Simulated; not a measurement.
SnIr under changes of volume

One of the cells (19.055 Å³/atom); the others are scaled copies at fixed shape and fractional positions:

```xyz
4
Lattice="3.9800 0.0000 0.0000 -1.9900 3.4468 0.0000 0.0000 0.0000 5.5560" Properties=species:S:1:pos:R:3 pbc="T T T"
Ir    0.0000    0.0000    2.7780
Ir    0.0000    0.0000    0.0000
Sn    1.9900    1.1489    4.1670
Sn    0.0000    2.2979    1.3890
```

| Item | Value |
| --- | --- |
| Program | unnamed code |
| Functional | LDA |
| Potentials or basis | all-electron LAPW, scalar-relativistic |
| Cutoff | 266 eV (chosen from the basis error) |
| Basis error allowed | 0.002 eV/atom |
| k mesh | 8 × 8 × 5 |
| Occupations | fermi-dirac, width 0.05 eV |
| Spin | no spin polarisation |

| volume (Å³/atom) | energy over the lowest point (meV/atom) | pressure (GPa) |
| --- | --- | --- |
| 17.911 | 27.38 | 10.4 |
| 18.292 | 8.39 | 5.7 |
| 18.673 | 0.00 | 1.5 |
| 19.055 | 0.98 | -2.2 |
| 19.436 | ? | ? |
| 19.817 | 26.94 | -8.4 |
| 20.198 | 50.11 | -11.0 |

Question: What does the run at 19.436 Å³/atom give?

Answer: Energy over the lowest point 10.28 meV/atom; pressure -5.5 GPa.

Worked out: A Birch-Murnaghan fit of order 3 (a polynomial in V^(-2/3)) to the other rows has its minimum at 18.82 Å³/atom with B0 = V·E''(V) = 186 GPa and B' = 5.0 at fixed shape and positions, which overstates the stiffness. It gives 10.28 meV/atom at 19.436 Å³/atom, against the run's 10.28, and -dE/dV = -5.5 GPa, against -5.5.

Energies are extrapolated to zero smearing.

Timing: 7 timed runs behind this (LDA single point; inputs of 4 atoms) needed 49 to 68 s of wall time each (median 57 s), on 2 threads of Intel Xeon at 2.5 GHz (Skylake/Cascade Lake). Launch command: `dft run input.yaml --threads 2 --pin off --max-ram 6144MiB --backend cpu --events-out ev --progress --plain --runs-dir out`. The hosts were shared with other jobs. The program was a development build.
